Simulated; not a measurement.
The calculation used DFT PBE, scalar-relativistic, plane waves, PAW. Settings: cutoff 420 eV, Γ-centred meshes spaced at most about 0.3 Å⁻¹, and about 0.25 Å⁻¹ or finer for metals (2π included), Gaussian smearing. No spin polarisation.

Temperature and zero-point effects are left out.

Compare these two cells of Ta3Sb, each relaxed at this level.

A.

```yaml
crystal:
  lattice:
    - [0.00000, 3.35301, 3.35301]
    - [3.35301, 0.00000, 3.35301]
    - [3.35301, 3.35301, 0.00000]
  atoms:
    - { symbol: Ta, position: [0.50000, 0.50000, 0.50000] }
    - { symbol: Ta, position: [0.25000, 0.25000, 0.25000] }
    - { symbol: Ta, position: [0.75000, 0.75000, 0.75000] }
    - { symbol: Sb, position: [0.00000, 0.00000, 0.00000] }
```

B.

```yaml
crystal:
  lattice:
    - [5.29715, 0.00000, 0.00000]
    - [0.00000, 5.29715, 0.00000]
    - [0.00000, 0.00000, 5.29715]
  atoms:
    - { symbol: Ta, position: [0.25000, 0.00000, 0.50000] }
    - { symbol: Ta, position: [0.50000, 0.75000, 0.00000] }
    - { symbol: Ta, position: [0.75000, 0.00000, 0.50000] }
    - { symbol: Ta, position: [0.50000, 0.25000, 0.00000] }
    - { symbol: Ta, position: [0.00000, 0.50000, 0.75000] }
    - { symbol: Ta, position: [0.00000, 0.50000, 0.25000] }
    - { symbol: Sb, position: [0.00000, 0.00000, 0.00000] }
    - { symbol: Sb, position: [0.50000, 0.50000, 0.50000] }
```

**Question.** Which is lower in energy, and by how much?

**Answer.** B is lower, by 0.33 eV/atom. A has the BiF3 (D0_3) type, space group Fm-3m (No. 225), 18.8 Å³/atom and no gap on its mesh; B has the A15 type, space group Pm-3n (No. 223), 18.6 Å³/atom and no gap. Counting Ta atoms around Sb (those within 1.25 times the shortest such distance or 1.15 times the sum of covalent radii, 1.27 where that leaves under three; a plus sign parts nearer from farther groups), A has Sb 8+6 and B has Sb 12. In A, around Ta on a site of symmetry m-3m lie 8 Ta at 2.90 Å and 6 Sb at 3.35 Å; around Ta on a site of symmetry -43m lie 4 Sb at 2.90 Å, 4 Ta at 2.90 Å and 6 Ta at 3.35 Å; around Sb lie 8 Ta at 2.90 Å and 6 Ta at 3.35 Å. In B, Ta has 2 Ta at 2.65 Å, 4 Sb at 2.96 Å and 8 Ta at 3.24 Å; Sb is surrounded by 12 Ta at 2.96 Å. Origin: A, invented; B, reached from a cell as deposited in COD, among other starts.

Spin–orbit coupling, which can matter for Sb and Ta, is left out. Cells relaxed within their symmetry can be saddle points.
